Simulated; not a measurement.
## Relaxing AlGaAs2

These are results of DFT PBEsol, scalar-relativistic, plane waves, PAW, not measurements. (420 eV cutoff, 12×12×2 k-mesh, Gaussian smearing of 0.02 eV, no spin polarisation)

What was changed: biaxial strain in the a-b plane, c and atoms relaxed: -4.0 %.

Command:

```bash
dft run input.yaml --threads 1 --pin off --max-ram 2560MiB --backend cpu --events-out ev --progress --plain --runs-dir out
```

Input:

```yaml
crystal:
  lattice:
    - [3.8481972845, 0.0, 0.0]
    - [-1.9240986423, 3.3326366072, 0.0]
    - [0.0, 0.0, 20.1041164907]
  atoms:
    - { symbol: Al, position: [0.0, 0.0, -0.0005620143] }
    - { symbol: Al, position: [0.6666666667, 0.3333333333, 0.332771319] }
    - { symbol: Al, position: [0.3333333333, 0.6666666667, 0.6661046524] }
    - { symbol: Ga, position: [0.3333333333, 0.6666666667, 0.1657847284] }
    - { symbol: Ga, position: [0.0, 0.0, 0.4991180618] }
    - { symbol: Ga, position: [0.6666666667, 0.3333333333, 0.8324513951] }
    - { symbol: As, position: [0.6666666667, 0.3333333333, 0.2089827669] }
    - { symbol: As, position: [0.3333333333, 0.6666666667, 0.0424601857] }
    - { symbol: As, position: [0.3333333333, 0.6666666667, 0.5423161002] }
    - { symbol: As, position: [0.0, 0.0, 0.375793519] }
    - { symbol: As, position: [0.0, 0.0, 0.8756494335] }
    - { symbol: As, position: [0.6666666667, 0.3333333333, 0.7091268523] }
basis:
  ecutwfc: 420
kpoints:
  mp_grid: { grid: [12, 12, 2] }
hamiltonian:
  xc: pbesol
scf:
  occupations: { method: gaussian, width: 0.02 }
output:
  forces: true
  stress: true
  eigenvalues: true
relax:
  adjacent_minimum: "off"
  f_tol: 0.008
  max_steps: 40
  cell: { stress_tol: 0.015, fix: [a, b, gamma] }
```

F is the free energy. Steps run on the plane waves of an earlier cell, but the last one, and at times one on the way, on a freshly chosen basis, so a repeated geometry can differ a little in energy. The held parts of the cell keep their stress, so P needn't end at zero.

Steps:

```tsv
step	F − F(1) (eV)	largest force component (eV/Å)	V (Å³/atom)	P (GPa)
1	0.0000	0.362	21.486	4.86
2	-0.0346	0.099	21.443	4.83
3	-0.0372	0.014	21.425	4.85
4	-0.0372	0.003	21.432	4.82
5	-0.0372	0.001	21.428	4.84
6	-0.0371	0.001	21.428	4.84
```

Relaxed structure:

```xyz
12
Lattice="3.8482 0.0000 0.0000 -1.9241 3.3326 0.0000 0.0000 0.0000 20.0499" Properties=species:S:1:pos:R:3 pbc="T T T"
Al    0.0000    0.0000   -0.0281
Al    1.9241    1.1109    6.6552
Al    0.0000    2.2218   13.3385
Ga    0.0000    2.2218    3.3076
Ga    0.0000    0.0000    9.9909
Ga    1.9241    1.1109   16.6742
As    1.9241    1.1109    4.2040
As    0.0000    2.2218    0.8706
As    0.0000    2.2218   10.8873
As    0.0000    0.0000    7.5540
As    0.0000    0.0000   17.5706
As    1.9241    1.1109   14.2373
```

It takes space group R3m (No. 160, trigonal). The conventional cell has a = 3.848 Å, b = 3.848 Å, c = 20.050 Å, α = 90.00°, β = 90.00°, γ = 120.00°. Around Al (site symmetry 3m) lie 4 As at 2.40 to 2.45 Å. Ga (site symmetry 3m) has 4 As at 2.40 to 2.44 Å as nearest neighbours. As (site symmetry 3m) has 3 Ga at 2.40 Å and 1 Al at 2.45 Å as nearest neighbours. As (site symmetry 3m) is surrounded by 3 Al at 2.40 Å and 1 Ga at 2.44 Å.

The run converged. It took 4 min on 1 thread of Intel(R) Xeon(R) 6975P-C (Granite Rapids), on a shared host, peak memory 0.93 GiB.